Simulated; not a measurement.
Band structure of TiBr$_{2}$

```
Ti Br
1.0
     3.62900    0.00000    0.00000
    -1.81450    3.14281    0.00000
     0.00000    0.00000    6.49200
Ti Br
1 2
Cartesian
  0.0000 0.0000 0.0000
  0.0000 2.0952 1.6230
  1.8145 1.0476 4.8690
```

Atom numbers follow the list: Ti1, Br2, Br3.

The cell is COD entry 1535971, as deposited and not checked against the literature; nothing was relaxed. Its inner coordinates are ideal values, not refined ones.

Computed with an electronic-structure code, DFT, PBE, all-electron LAPW, scalar-relativistic.

Settings: a Γ-centred 12×12×6 k mesh, Fermi–Dirac smearing of 0.05 eV, basis error target 0.5 meV/atom, no spin polarisation.

Points in fractions of the reciprocal vectors of this cell: Γ (0, 0, 0), M (0.5, 0, 0), K (0.333, 0.333, 0), A (0, 0, 0.5), L (0.5, 0, 0.5), H (0.333, 0.333, 0.5). The path joins them by straight lines in the order Γ–M–K–Γ–A–L–H–A–L; legs that retrace an earlier one aren't tabulated. Energies are in eV from the Fermi level.

Problem. List the levels at L between -20 and 3.5 eV.

Solution. -16.71, -16.59, -7.01, -6.55, -5.11, -4.69, -4.52, -4.11, -0.95, 0.84, 1.04, 1.55, 2.10, 3.18.

Problem. List the levels at A between -20 and 3.5 eV.

Solution. -17.32, -17.05, -6.25, -5.20, -4.30 (×2), -3.29 (×2), -0.08 (×2), 0.00, 1.43 (×2).

Problem. List the levels at H between -20 and 3.5 eV.

Solution. -16.58 (×2), -6.18 (×2), -6.04, -5.50, -4.78 (×2), 0.35 (×2), 0.53, 1.83 (×2).

Problem. What is the band gap?

Solution. none: bands cross the Fermi level, a metal.

Cost: the run behind this (3 atoms in its input) took 71 s of wall time on one thread of Arm Neoverse V2, with a peak memory of 0.74 GiB. Launch command: `dft run input.yaml --threads 1 --pin off --max-ram 4096MiB --backend cpu --events-out ev --progress --plain --runs-dir out`. The host was shared with other jobs. The program was a development build.
